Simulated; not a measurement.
The calculation used an electronic-structure code, DFT PBE, scalar-relativistic, plane waves, PAW. All cells share a 420 eV cutoff and Γ-centred k meshes spaced about 0.3 Å⁻¹ or finer (0.25 for metals, 2π included). No spin polarisation.

Temperature and zero-point effects are left out.

Compare these two cells of ZrB2, each relaxed at this level.

1.

Space group P6/mmm (No. 191). a = 3.171 Å, b = 3.171 Å, c = 3.543 Å, α = 90.00°, β = 90.00°, γ = 120.00°
| atom | site | symmetry | x | y | z |
| --- | --- | --- | --- | --- | --- |
| Zr | 1b | 6/mmm | 0.0000 | 0.0000 | 0.5000 |
| B | 2c | -6m2 | 0.3333 | 0.6667 | 0.0000 |

2.

Space group I4_1/amd:1 (No. 141). a = 3.336 Å, b = 3.336 Å, c = 11.078 Å, α = 90.00°, β = 90.00°, γ = 90.00°
```json
{"atom": "Zr", "site": "4a", "symmetry": "-4m2", "x": "0.0000", "y": "0.5000", "z": "0.2500"}
{"atom": "B", "site": "8e", "symmetry": "2mm.", "x": "0.5000", "y": "0.0000", "z": "0.3319"}
```

Task: Which would you expect to be lower, and how large is the difference?

Result: Cell 1 is lower, by 58 meV/atom. Cell 1 has the AlB2 type, space group P6/mmm (No. 191), 10.3 Å³/atom and no gap on its mesh; cell 2 has the ThSi2 type, space group I4_1/amd (No. 141), 10.3 Å³/atom and no gap. Counting B atoms around Zr (those within 1.25 times the shortest such distance or 1.15 times the sum of covalent radii, 1.27 where that leaves under three), cell 1 and cell 2 both have Zr 12. Cell 1 holds B–B nets (shortest 1.83 Å); cell 2 holds B–B bonds in all directions (shortest 1.81 Å). Both come from trial cells of a structure search. Cell 1 has the structure into which a cell as deposited in COD relaxes.

The zero gap of I4_1/amd may come from the functional, which often closes small gaps, or the cell may be a true semimetal. Trial moments fell under 0.15 μB along the way in P6/mmm and I4_1/amd; another start might hold them. With atoms moved at random, cell 1 came back. Cell 2 had no clear such test and can be a saddle point.

Wall times, where recorded: PBE single point (2 runs, 3 to 6 atoms), 3 to 20 s each on one thread; PBE cell relaxation (3 runs, 3 to 6 atoms), 12 s to 1.7 min each on one thread; PBE phonon run, 1.9 min on 3 threads. They ran on Arm Neoverse V2. Launch command of the longest: `dft run input.yaml --threads 3 --pin off --max-ram 7680MiB --backend cpu --events-out ev --progress --plain --runs-dir out`. The times give a sense of scale, and aren't a controlled comparison. The hosts were shared, and the program was a development build.
